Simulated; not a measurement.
# E(q) of FeI₂ (P-3m1)

The geometry is a structure as deposited in COD (the entry's cell lengths or inner coordinates differ somewhat from later room-temperature determinations), held fixed and not relaxed.

Settings: PBE, 8×8×4 k mesh, Fermi–Dirac smearing of 0.05 eV. PAW means the program on its default frozen-core files. Site moments are integrated in spheres about the atoms.

Input of the first run:

```yaml
crystal:
  lattice:
    - [4.04, 0.0, 0.0]
    - [-2.02, 3.4987426313, 0.0]
    - [0.0, 0.0, 6.75]
  atoms:
    - { symbol: Fe, position: [0.0, 0.0, 0.0], spin: 3.5, spin_axis: [1.0, 0.0, 0.0] }
    - { symbol: I, position: [0.3333333333, 0.6666666667, 0.25], spin: 0.2, spin_axis: [1.0, 0.0, 0.0] }
    - { symbol: I, position: [0.6666666667, 0.3333333333, 0.75], spin: 0.2, spin_axis: [1.0, 0.0, 0.0] }
magnetization:
  noncollinear: true
  spin_spiral: { q: [0.0, 0.0, 0.0] }
kpoints:
  mp_grid: { grid: [8, 8, 4] }
scf:
  occupations: { method: fermi_dirac, width: 0.05 }
  lower_state_search: "off"
hamiltonian:
  xc: pbe
  pseudopotentials: { kind: paw }
output:
  eigenvalues: false
```

Command: `dft run input.yaml --threads 2 --pin off --max-ram 6144MiB --backend cpu --events-out ev --progress --plain --runs-dir out`

The input for «spiral at 0.25 of the way from Γ to M» by PAW differs from it in these lines, output keys apart:

```diff
-  spin_spiral: { q: [0.0, 0.0, 0.0] }
+  spin_spiral: { q: [0.125, 0.0, 0.0] }
-  mp_grid: { grid: [8, 8, 4] }
+  mp_grid: { grid: [8, 8, 4], shift: [0.5, 0.0, 0.0] }
```

Flat spirals without spin–orbit coupling: moments start in the xy plane and turn about z by q·R from cell to cell, and their directions inside a cell are free. q runs from Γ to M = (0.500, 0.000, 0.000) in reciprocal cell vectors. Energies count from each method's run at q = 0. Each q is a vector of the k mesh, and the mesh is shifted by q/2 where needed, so that both spin components are sampled on the same points as at q = 0. In the program a GGA is taken by the program's default for non-collinear spins.

```tsv
fraction of Γ–M	q (1/Å)	ΔF PAW (meV/cell)	largest moment, PAW (μB)
0.000	0.000	0.0	3.47
0.250	0.224	+1.0	3.46
0.500	0.449	?	3.44
0.750	0.673	+13.5	3.43
1.000	0.898	?	3.43
```

Problem. Fill in "ΔF PAW (meV/cell)" for the row "1.000".

Solution. +17.1.

Problem. Fill in "ΔF PAW (meV/cell)" for the row "0.500".

Solution. +5.7.

q = 0 is the lowest point, but the next lies within 3.0 meV per cell, which this mesh may not resolve.

The runs typed with the search for lower states off end where their start leads. Spin–orbit coupling is left out although heavy atoms are present. The magnetic state is the one that this cell and start allow. It needn't be the compound's measured order, which may need a larger cell or be absent.

Time and hardware: 5 timed runs behind this (inputs of 3 atoms) needed 18 to 63 s of wall time each (median 50 s), on 2 threads of AMD EPYC 9R45 (Zen 5). The hosts were shared with other jobs. The program was a development build.
